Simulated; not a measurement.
**Notes on BaZnF4**

```xyz
12
Lattice="2.1260 7.3676 0.0000 2.1260 -7.3676 0.0000 0.0000 0.0000 -5.9151" Properties=species:S:1:pos:R:3 pbc="T T T"
Ba    2.1260    5.1920   -3.1786
Ba    2.1260   -5.1920   -0.2211
Zn    2.1260   -1.2795    0.0000
Zn    2.1260    1.2795   -2.9575
F     2.1260   -2.9220   -4.7303
F     2.1260    2.9220   -1.7727
F     2.1260   -2.4667   -1.6000
F     2.1260    2.4667   -4.5576
F     2.1260   -0.4200   -3.9980
F     2.1260    0.4200   -1.0405
F     2.1260    6.2286   -5.8453
F     2.1260   -6.2286   -2.8877
```

Level: PBEsol, no spin polarisation; 420 eV; 6×6×5 Γ-centred mesh; fermi-dirac occupations (width 0.0837 eV); the program, fixed geometry.

(1) Which atom feels the largest force, and which way?

(2) What is the character of the valence top and the conduction bottom?

(3) Describe some of the short contacts.

(4) What is the band gap?

(5) What does the stress say?

(6) What is the formation energy?

(7) Give the Bader charges.

Origin: a database entry at a rescaled volume.

Answers

(1) The largest is on Ba1 (and as large on other atoms): 0.12 eV/Å, components (0.00, -0.07, -0.10). It makes 115° with the line to a nearest neighbour, F7 at 2.66 Å.

(2) Within 0.7 eV of the edges, the states project mainly on F p (64 %) and Zn d (34 %) below the gap and on Zn s (41 %), Ba s (31 %) and F s (15 %) above it.

(3) Zn–F at 1.99 Å: least valence density 0.51 e/Å³ and ELF 0.16 there. Ba–F at 2.66 Å: least valence density 0.21 e/Å³ and ELF 0.09 there, a closed-shell (ionic or weak) contact. Both are smooth PAW fields, read partly inside the augmentation spheres.

(4) The gap is 4.48 eV, indirect (the least direct gap found is 4.51 eV).

(5) The pressure is -3.5 GPa (compression positive), so with the atoms held at these fractions the cell would first shrink.

(6) -3.11 eV an atom against the elements' usual phases (free molecules for gases, crystals otherwise, with no correction for O₂ or N₂), so it is bound against them; other compounds may still compete. Relaxing would lower it.

(7) Bader charges in e: Ba +1.71, Zn +1.43, F -0.79. In the mean Ba gives up most and F takes most.

Run time: the run behind this (12 atoms in its input) needed 2.8 min on one thread (processor not recorded). The program was a development build.
